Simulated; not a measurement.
## TiB: opening a crack plane

TiB, Pnma, a = 6.114 Å, b = 3.052 Å, c = 4.568 Å. The structure is a COD entry; whether it is the stable form wasn't checked. The program: PBE, PAW, 420 eV, Γ-centred 13×9×4 mesh on 16 atoms, Gaussian smearing 0.15 eV; no spin polarisation. One cut on (100) per cell of 16 atoms is opened rigidly by x, between planes of B and Ti that stand 0.90 Å apart; y is the energy per area (13.943 Å², 1 eV/Å² = 16.02 J/m²).

| x (Å) | y (J/m²) |
| --- | --- |
| 0.00 | 0.000 |
| 0.25 | 0.458 |
| 0.50 | ? |
| 1.00 | 3.759 |
| 2.00 | 6.484 |
| 3.00 | 7.222 |
| 6.00 | 7.423 |

**Question.** Fit the universal binding curve y = W[1 − (1 + x/l) e^(−x/l)] to the other rows, give the peak stress, and predict the missing value.

**Answer.** Least squares gives W = 7.48 J/m² and l = 0.585 Å. The stress dy/dx peaks at x = l with W/(e l) = 47.0 GPa, for rigid faces. At x = 0.50: x/l = 0.855, y = 1.578 J/m². The run gave 1.470 J/m², so the fit is 0.108 J/m² too high, within twice the rms miss on the fitted rows (0.058 J/m²).

Cost: 8 runs of about 21 core-minutes in all, on AMD EPYC 7B13 (Zen 3) (shared hosts).